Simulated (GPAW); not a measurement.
Here is a GPAW 26.7.0 calculation.

The input run.py:

```python
from ase import Atoms
from ase.filters import FrechetCellFilter
from ase.io import write
from ase.optimize import BFGS
from ase.units import GPa
from gpaw import GPAW, PW, setup_paths

setup_paths.insert(0, '.')

atoms = Atoms(['W'],
              cell=[[0.0, 2.03, 2.03],
                    [2.03, 0.0, 2.03],
                    [2.03, 2.03, 0.0]],
              scaled_positions=[[0.0, 0.0, 0.0]],
              pbc=True)

calc = GPAW(mode=PW(600),
            xc='PBEsol',
            kpts={'size': (11, 11, 11), 'gamma': True},
            occupations={'name': 'fermi-dirac', 'width': 0.05},
            nbands=16,
            convergence={'density': 1e-05, 'forces': 0.0001},
            maxiter=150,
            txt='gpaw.txt')
atoms.calc = calc
opt = BFGS(FrechetCellFilter(atoms, scalar_pressure=10 * GPa), trajectory='relax.traj', logfile='-')
done = opt.run(fmax=0.02, steps=60)
calc.write('gs.gpw')
write('result.traj', atoms)
print('Converged:', done)
print('Cell:', atoms.cell.cellpar().round(4))
print('Volume:', round(atoms.get_volume(), 4))
print(atoms.get_scaled_positions().round(5))
```

Potentials or basis: PAW data sets generated in the run's folder for this functional, pw.

Command:

```bash
$ gpaw-setup -f PBEsol W
$ OMP_NUM_THREADS=1 python run.py
```

(1) What does it give for the relaxed volume?

(2) Predict the relaxed cell.

Results:

(1) 15.51 Å³/atom.

(2) a = 2.799 Å, b = 2.799 Å, c = 2.799 Å, α = 60.00°, β = 60.00°, γ = 60.00°.

Caveat: the real-space grid changes only in steps as the cell moves.

Run time: the PBEsol cell relaxation behind this needed 37 s of wall time on one thread of Arm Neoverse V1. The host was shared with other jobs, which can slow a run.
